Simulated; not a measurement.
**HfRu: course of a relaxation**

All numbers below come from an electronic-structure code, DFT PBEsol, scalar-relativistic, plane waves, PAW. Settings: 420 eV cutoff, 16×16×16 k-mesh, Gaussian smearing of 0.10 eV, no spin polarisation.

What was changed: biaxial strain in the a-b plane, c and atoms relaxed: +3.0 %.

Spin–orbit coupling is left out, which can shift energies with elements as heavy as these.

Command:

```bash
dft run input.yaml --threads 1 --pin off --max-ram 2560MiB --backend cpu --events-out ev --progress --plain --runs-dir out
```

Input:

```yaml
crystal:
  lattice:
    - [3.3050308424, 0.0, 0.0]
    - [0.0, 3.3050308424, 0.0]
    - [0.0, 0.0, 3.1510099876]
  atoms:
    - { symbol: Hf, position: [0.0, 0.0, 0.0] }
    - { symbol: Ru, position: [0.5, 0.5, 0.5] }
basis:
  ecutwfc: 420
kpoints:
  mp_grid: { grid: [16, 16, 16] }
hamiltonian:
  xc: pbesol
scf:
  occupations: { method: gaussian, width: 0.1 }
output:
  forces: true
  stress: true
  eigenvalues: true
  write_density: true
  write_potential: true
  elf: true
  volumetric_format: npy
relax:
  adjacent_minimum: "off"
  f_tol: 0.008
  max_steps: 40
  cell: { stress_tol: 0.015, fix: [a, b, gamma] }
```

F is the free energy. Steps run on the plane waves of an earlier cell, but the last one, and at times one on the way, on a freshly chosen basis, so a repeated geometry can differ a little in energy. The held parts of the cell keep their stress, so P needn't end at zero.

Steps:

```csv
step,F − F(1) (eV),largest force component (eV/Å),V (Å³/atom),P (GPa)
1,0.0000,0.000,17.210,-7.83
2,0.0009,0.000,17.323,-9.03
3,-0.0001,0.000,17.240,-8.16
4,-0.0001,0.000,17.240,-8.16
```

Relaxed structure:

```cif
data_structure
_symmetry_space_group_name_H-M 'P 1'
_symmetry_Int_Tables_number 1
_cell_length_a 3.3050
_cell_length_b 3.3050
_cell_length_c 3.1566
_cell_angle_alpha 90.000
_cell_angle_beta 90.000
_cell_angle_gamma 90.000
_cell_volume 34.48
loop_
_atom_site_label
_atom_site_type_symbol
_atom_site_fract_x
_atom_site_fract_y
_atom_site_fract_z
_atom_site_occupancy
Hf1 Hf 0.00000 0.00000 0.00000 1
Ru1 Ru 0.50000 0.50000 0.50000 1
```

Symmetry: P4/mmm, No. 123, tetragonal system. Conventional cell: a = 3.305 Å, b = 3.305 Å, c = 3.157 Å, α = 90.00°, β = 90.00°, γ = 90.00°. Hf (site symmetry 4/mmm) is surrounded by 8 Ru at 2.82 Å and 2 Hf at 3.16 Å. Ru (site symmetry 4/mmm) has 8 Hf at 2.82 Å and 2 Ru at 3.16 Å as nearest neighbours.

The run converged. The run took 99 s on 1 thread of Arm Neoverse V1, with other jobs on the host, peak memory 0.58 GiB.